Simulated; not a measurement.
Input of a run:

File input.yaml:

```yaml
crystal:
  lattice:
    - [4.1521, 0.0, 0.0]
    - [-2.07605, 3.5958240791, 0.0]
    - [0.0, 0.0, 5.6719]
  atoms:
    - { symbol: Te, position: [0.6666666667, 0.3333333333, 0.75] }
    - { symbol: Te, position: [0.3333333333, 0.6666666667, 0.25] }
    - { symbol: Pd, position: [0.0, 0.0, 0.5] }
    - { symbol: Pd, position: [0.0, 0.0, 0.0] }
hamiltonian:
  xc: pbe
  pseudopotentials: { kind: paw }
kpoints:
  mp_grid: { grid: [7, 7, 5] }
scf:
  occupations: { method: gaussian, width: 0.025 }
output:
  forces: true
  stress: true
  eigenvalues: true
  write_density: true
  write_potential: true
  elf: true
  volumetric_format: npy
```

Potentials or basis: built-in PAW.

Command:

```sh
$ dft run input.yaml --threads 2 --pin off --max-ram 5632MiB --backend cpu --events-out ev --progress --plain --runs-dir out
```

Problem. Predict the pressure.

Solution. 4.7 GPa.

Problem. Predict the band gap on the k mesh.

Solution. None (metal or under the smearing width).

Stress tensor (GPa, compression positive):
```
4.77 0.00 0.00
0.00 4.77 0.00
0.00 0.00 4.45
```

Spin-orbit coupling is left out, which matters for the levels of Te.

Cost: a run of the PBE single point behind this (4 atoms in its input) needed 2.6 s on 2 threads of Arm Neoverse V2, with a peak memory of 0.38 GiB. The host was shared, so the time is rough. The program was a development build.
